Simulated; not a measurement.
## BeSe: where the heat goes in a short trajectory

Computed with DFT PBE, scalar-relativistic, plane waves, PAW. Cutoff 420 eV, shifted (0.5, 0.5, 0.5 steps) 2×2×2 k-points, Fermi–Dirac smearing of 0.1 eV. The mesh is coarse. No spin polarisation.

16 atoms start on the lattice sites below (V = 271.1 Å³, 1.04 times the source cell's; static pressure 1.88 GPa, largest force component 0.02 eV/Å) with velocities drawn for 1200 K; Langevin thermostat aiming at the same temperature, at which the real crystal may have melted, fixed cell, 60 steps of 3 fs.

```
Be Se
1.0
    -5.13672   -5.13672    0.00000
    -5.13672    0.00000   -5.13672
     0.00000   -5.13672   -5.13672
Be Se
8 8
Direct
  0.50000 0.50000 0.50000
  0.00000 0.50000 0.50000
  0.50000 0.00000 0.50000
  0.00000 0.00000 0.50000
  0.50000 0.50000 0.00000
  0.00000 0.50000 0.00000
  0.50000 0.00000 0.00000
  0.00000 0.00000 0.00000
  0.12500 0.12500 0.12500
  0.62500 0.12500 0.12500
  0.12500 0.62500 0.12500
  0.62500 0.62500 0.12500
  0.12500 0.12500 0.62500
  0.62500 0.12500 0.62500
  0.12500 0.62500 0.62500
  0.62500 0.62500 0.62500
```

```csv
t (fs),T (K),kinetic energy (meV/atom),potential energy over the first frame (meV/atom),P with the kinetic part (GPa)
0.0,1125,145.4,0.0,2.80
12.0,782,101.0,69.4,3.65
24.0,719,93.0,81.9,3.37
36.0,695,89.8,97.2,3.35
48.0,488,63.1,129.2,3.80
60.0,862,111.4,94.2,3.12
72.0,906,117.1,97.9,3.04
84.0,790,102.1,124.9,3.85
96.0,826,106.8,123.9,3.98
108.0,841,108.7,128.2,3.87
120.0,921,119.0,131.1,4.07
132.0,1072,138.6,102.0,4.01
144.0,950,122.8,122.3,3.96
156.0,1081,139.7,98.5,3.43
168.0,970,125.4,128.2,3.61
180.0,752,97.2,154.6,3.67
```

T counts 3N degrees of freedom. Means over every step of the second half, not only the rows shown: T = 933 K, kinetic energy 120.6 meV/atom, potential energy 122.5 meV/atom, P = 3.84 GPa.

**Question.** Does the potential energy follow equipartition for harmonic vibrations?

**Answer.** In a harmonic crystal each vibration holds as much potential as kinetic energy on average; T is counted on all 3N degrees of freedom here, and the thermostat also drives the centre of mass, which has no potential energy, so the share is (N − 1)/N of the kinetic energy, 113.0 meV/atom. The run has 122.5, a ratio of 1.08. That is near one, as for a crystal vibrating about its sites. The time step adds a little: a Verlet scheme lowers a mode's mean kinetic energy against its potential energy by the factor 1 − (ωΔt)²/4. So short a run gives a rough mean. T is still well under the temperature that the thermostat aims for.

**Question.** Split the rise of pressure into the kinetic part and the rest. Can a thermal Grüneisen parameter be estimated?

**Answer.** The program counts the kinetic part as N k_B T/V = 0.76 GPa. The pressure lies 1.96 GPa over the static one in all, so the forces add 1.20 GPa. For a harmonic mode with ω ∝ V^(−γ) and an amplitude that scales with the cell, the forces add (2γ − 2/3)U/V, which needs no equipartition; when U equals the kinetic energy K, this and the kinetic part 2K/(3V) sum to the Mie–Grüneisen γE_th/V. With U = N × 122.5 meV, γ = 1/3 + V ΔP_forces/(2U) = 0.85, for harmonic vibrations a mean over the modes weighted by their potential energy, for uniform scaling of the cell (in a layered or otherwise anisotropic crystal this differs from γ under hydrostatic pressure). Most solids fall between 1 and 3, and tetrahedral, framework and layered ones often lower; anharmonic motion and pressure swings in a cell of 16 atoms make this value uncertain by tenths or more.

Wall-clock times with 16 atoms in the input: PBE single point, 2.5 s; PBE dynamics run, 2.6 min. They ran on 4 threads (processor not recorded). Launch command: `dft run input.yaml --threads 4 --pin off --max-ram 5120MiB --backend cpu --events-out ev --progress --plain --runs-dir out`. This isn't a like-for-like benchmark. The program was a development build.
